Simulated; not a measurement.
# La2MgGeO6 single point

The input, for the program (plane waves, PAW):

```yaml
crystal:
  lattice:
    - [2.780892, 1.605547, 4.482893]
    - [-2.780892, 1.605547, 4.482893]
    - [0.0, -3.211094, 4.482893]
  atoms:
    - { symbol: La, position: [0.752, 0.752, 0.752] }
    - { symbol: Ge, position: [0.503, 0.503, 0.503] }
    - { symbol: Mg, position: [0.0, 0.0, 0.0] }
    - { symbol: O, position: [0.69, 0.255, 0.789] }
    - { symbol: O, position: [0.789, 0.69, 0.255] }
    - { symbol: O, position: [0.255, 0.789, 0.69] }
    - { symbol: O, position: [0.208, 0.324, 0.735] }
    - { symbol: O, position: [0.735, 0.208, 0.324] }
    - { symbol: O, position: [0.324, 0.735, 0.208] }
    - { symbol: La, position: [0.248, 0.248, 0.248] }
  symmetry: { tolerance: 0.0003 }
kpoints:
  mp_grid: { grid: [6, 6, 6], shift: [0, 0, 0] }
  band_path:
    path:
      - [0.5, -0.25218092, 0.25218092]
      - [0.5, 0.0, 0.0]
      - [0.0, 0.0, 0.0]
      - [0.37609046, -0.37609046, 0.0]
    npoints: 17
magnetization:
  spin_polarized: false
scf:
  occupations: { method: fermi_dirac }
  lower_state_search: "off"
  max_iter: 200
hamiltonian:
  pseudopotentials: { kind: paw }
  xc: pbe
basis:
  ecutwfc: 420
  fft_grid_basis: typed
output:
  forces: true
  stress: true
  eigenvalues: true
  bader: true
  populations: true
  elf: true
  write_potential: true
  volumetric_format: npy
  dos:
    e_range: [-12, 8]
    de: 0.05
    projected: { site_lists: { Ge: [Ge], La: [La], Mg: [Mg], O: [O] } }
checkpoint:
  read: saved_state
```

The saved state is an earlier solution for the same cell, perhaps on another mesh. 

Parts of the output:

```
SCF iter   1: F=—  Δρ=5.93e-4  dr2=9.52e-5
SCF iter   2: F=—  Δρ=3.17e-4  dr2=3.14e-5
SCF iter   3: F=—  Δρ=6.76e-5  dr2=4.88e-6
SCF iter   4: F=—  Δρ=2.37e-5  dr2=3.01e-7
SCF iter   5: F=-22136.6887 eV  Δρ=3.83e-6  dr2=1.51e-8
Free energy (F): -22136.6887 eV
Harris-Foulkes:  -22136.6887 eV  (|F-HF|=1.30e-8)
Internal energy: -22136.6887 eV  (E = F + TS)
E sigma→0 (E₀):  -22136.6887 eV
Fermi energy:    12.7775 eV
--- Per-component energies (eV) ---
  E_band       = -297.0952
  E_kinetic    = 1633.4970
  E_local      = -6180.7386  (includes V_loc(G=0)·N_el)
  E_nonlocal   = 1001.6596
  E_hartree    = 2457.5018
  E_xc         = -831.7287
  E_vxc        = -970.3599  (∫ρ·V_xc dr)
  E_paw        = -14102.4186  (= ΣΔE_a)
  E_vpaw       = -696.1685  (= ΣTr[D̂ρ^β])
  E_aug_tail   = 0.0151  (compensation charges beyond the density's cutoff)
  E_ewald      = -6114.4765
  E_smearing   =  0.0000  (= −TS)
--- Forces (eV/Å), atoms counted from 1 ---
  atom   1  La     0.0000     0.0000     0.0582
  atom   2  Ge     0.0000     0.0000    -0.6032
  atom   3  Mg     0.0000     0.0000     0.2375
  atom   4  O      0.1306    -0.5397     0.8053
  atom   5  O      0.4021     0.3829     0.8053
  atom   6  O     -0.5327     0.1567     0.8053
  atom   7  O     -0.1124    -1.0169    -0.7777
  atom   8  O      0.9369     0.4111    -0.7777
  atom   9  O     -0.8244     0.6058    -0.7777
  atom  10  La     0.0000     0.0000     0.2250
--- Stress (GPa, compression-positive) ---
        0.9332       0.0000       0.0000
        0.0000       0.9332       0.0000
        0.0000       0.0000       2.8512
  P = ⅓ Tr σ = 1.5725 GPa (15.725 kbar)
```

Origin: a database entry at a rescaled volume. Caveats: f levels without a U or exact exchange are poorly placed.

The run behind this (10 atoms in its input) needed 2.3 min on one thread (processor not recorded). The program was a development build.
